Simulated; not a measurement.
## CsAu (Pm-3m), a vibration from a frozen displacement

All numbers below come from DFT r2SCAN, scalar-relativistic, plane waves, PAW. Settings: plane waves to 500 eV, k-mesh 6×6×6 (Γ-centred), Gaussian smearing 0.05 eV. Spin–orbit coupling is left out, which matters for the heavy elements here. No spin polarisation. Energies are free energies at this smearing, counted from the undisturbed cell; pressure is positive in compression.

Reference structure (as given, not relaxed at this level; it stands at 0.2 GPa):

```xyz
2
Lattice="4.2580 0.0000 0.0000 0.0000 4.2580 0.0000 0.0000 0.0000 4.2580" Properties=species:S:1:pos:R:3 pbc="T T T"
Cs    2.1290    2.1290    2.1290
Au    0.0000    0.0000    0.0000
```

Every Cs atom is moved by x along the Cartesian unit vector (-0.577, -0.577, -0.577); the cell and all other atoms stay fixed. The cell's volume is 77.20 Å³; the moved atoms weigh 132.905 u together and the others 196.967 u. Some rows repeat others by symmetry and weren't run.

| x (Å) | ΔE (meV/cell) | total force on the moved atoms along the move (eV/Å) | pressure (GPa) |
| --- | --- | --- | --- |
| -0.2000 | 20.43 | 0.2094 | 0.3283 |
| -0.1750 | 15.55 | 0.1812 | 0.2920 |
| -0.1500 | 11.37 | 0.1536 | 0.2608 |
| -0.1250 | 7.86 | 0.1271 | 0.2345 |
| -0.1000 | 5.01 | 0.1008 | 0.2130 |
| -0.0750 | 2.81 | 0.0753 | 0.1964 |
| -0.0500 | 1.25 | 0.0499 | 0.1845 |
| -0.0250 | 0.31 | 0.0249 | 0.1774 |
| 0.0000 | 0.00 | 0.0000 | 0.1750 |
| 0.0250 | 0.31 | -0.0249 | 0.1774 |
| 0.0500 | 1.25 | -0.0499 | 0.1845 |
| 0.0750 | 2.81 | -0.0753 | 0.1964 |
| 0.1000 | 5.01 | -0.1008 | 0.2130 |
| 0.1250 | 7.86 | -0.1271 | 0.2345 |
| 0.1500 | 11.37 | -0.1536 | 0.2608 |
| 0.1750 | 15.55 | -0.1812 | 0.2920 |
| 0.2000 | 20.43 | -0.2094 | 0.3283 |

**Question.** What frequency belongs to this motion?

**Answer.** The force constant is k = −dF/dx = 0.998 eV/Å², from the parabola through x = -0.0250, 0 and 0.0250. In every cell the moved atoms swing against the rest, so the mass is μ = m₁m₂/(m₁ + m₂) = 79.358 u, and ν̃ = 521.5 cm⁻¹ × √(|k|/μ) = 58 cm⁻¹. To first order in x, and within 1 %, the force on every atom lies along the move and, within each of the two groups, in proportion to the atom's mass, so this is itself a mode at the zone centre of this cell, taken without macroscopic field (the transverse frequency in a polar insulator).

**Question.** How far does the harmonic law reach?

**Answer.** At x = -0.200 Å, kx²/2 = 19.95 meV against the computed 20.43 meV (+2.4 %): the well is still close to harmonic there.

Run times: 8 of the runs behind this (r2SCAN single point; inputs of 2 atoms) took 5.5 to 13 s of wall time each (median 11 s), on one thread of Arm Neoverse V1. Launch command: `dft run input.yaml --threads 1 --pin off --max-ram 2560MiB --backend cpu --events-out ev --progress --plain --runs-dir out`. The hosts were shared with other jobs. The program was a development build.
